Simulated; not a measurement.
Kick test of a cell of Hf₂Si

It was relaxed at this level from a Materials Project cell.

The calculation used an electronic-structure code, DFT PBE, scalar-relativistic, plane waves, PAW. Settings: cutoff 420 eV, Γ-centred mesh 10×10×10 on the computed 6-atom cell, Gaussian smearing of 0.10 eV; no spin polarisation.

The cell below (6 atoms, space group I4/mcm (No. 140)) is relaxed within its symmetry.

```xyz
6
Lattice="-3.2919 3.2919 2.5966 3.2919 -3.2919 2.5966 3.2919 3.2919 -2.5966" Properties=species:S:1:pos:R:3 pbc="T T T"
Hf    1.0330    2.2589    0.0000
Hf   -1.0330    2.2589    2.5966
Hf    2.2589    1.0330    2.5966
Hf    4.3249    1.0330    0.0000
Si    0.0000    0.0000    1.2983
Si    0.0000    0.0000    3.8949
```

For the test a repeat of it with 12 atoms (edges 5.33, 5.33, 8.39 Å) was strained at random (σ = 1.5 % a component), the atoms were moved at random (σ = 0.10 Å), and all was relaxed again on a coarse 4×4×4 mesh (in the run’s order of axes) with 0.20 eV smearing, with no symmetry imposed.

These runs have no spin–orbit coupling, which can matter for Hf.

Question: What happens?

Answer: It returns, within 1 meV/atom of the unmoved cell on that mesh and with the same symmetry when read at 0.1 Å (Ibam at 0.01 Å, so small strains and shifts remain). No instability shows in this cell; modes of other wave vectors, which need another repeat, aren't tested.

Wall-clock times, where recorded: PBE single point (12 atoms), 14 s; PBE cell relaxation (2 runs, 6 to 12 atoms), 73 s to 3.8 min each. They ran on one thread of AMD EPYC 9R45 (Zen 5). The times give a sense of scale, and aren't a controlled comparison. The hosts were shared, so the times are rough. The program was a development build.
